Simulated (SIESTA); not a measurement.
# Mo2C under changes of volume

One of the cells (12.507 Å³/atom); the others are scaled copies at fixed shape and fractional positions:

```
CELL_PARAMETERS angstrom
3.05605 0.00000 0.00000
-1.52802 2.64662 0.00000
0.00000 0.00000 4.63896
ATOMIC_POSITIONS crystal
Mo 0.66667 0.33333 0.75023
Mo 0.33333 0.66667 0.24977
C 0.00000 0.00000 0.50000
```

The cell comes from a database or a generator and needn't be the stable form of this composition.

| Quantity | Value |
| --- | --- |
| Program | SIESTA 5.4.2 |
| Functional | LDA |
| Potentials or basis | PseudoDojo 0.4 standard (LDA files) |
| Basis | DZP (energy shift 0.003 Ry; two zetas on semicore shells) |
| Grid cutoff | 800 Ry |
| Energy shift | 0.003 Ry |
| k mesh | 10 × 10 × 6 |
| Occupations | fermi-dirac, width 0.05 eV |
| Spin | no spin polarisation |

```csv
volume (Å³/atom),energy over the lowest point (meV/atom),pressure (GPa),largest force (eV/Å)
11.757,?,?,?
12.007,4.84,6.7,0.720
12.257,0.00,-0.3,0.469
12.507,5.53,-6.6,0.235
12.757,20.30,-12.2,0.016
13.007,43.47,-17.3,0.185
13.257,74.13,-21.8,0.372
```

Problem. What does the run at 11.757 Å³/atom give?

Solution. Energy over the lowest point 21.26 meV/atom; pressure 14.6 GPa; largest force 0.994 eV/Å.

Worked out: A Birch-Murnaghan fit of order 3 (a polynomial in V^(-2/3)) to the other rows has its minimum at 12.24 Å³/atom with B0 = V·E''(V) = 326 GPa and B' = 4.2 at fixed shape and positions, which overstates the stiffness. It gives 21.17 meV/atom at 11.757 Å³/atom, against the run's 21.26, and -dE/dV = 14.4 GPa, against 14.6.

Energies are extrapolated to zero smearing.

Caveats: the basis of atomic orbitals isn't converged, which shifts pressures, moduli and gaps.

Run times: 7 timed runs behind this (LDA single point; inputs of 3 atoms) took 61 to 81 s of wall time each (median 69 s), on one thread of AMD EPYC 9R45 (Zen 5). Launch command of the longest: `siesta Mo2C.fdf > Mo2C.out 2>&1`. The hosts were shared with other jobs, which can slow a run.
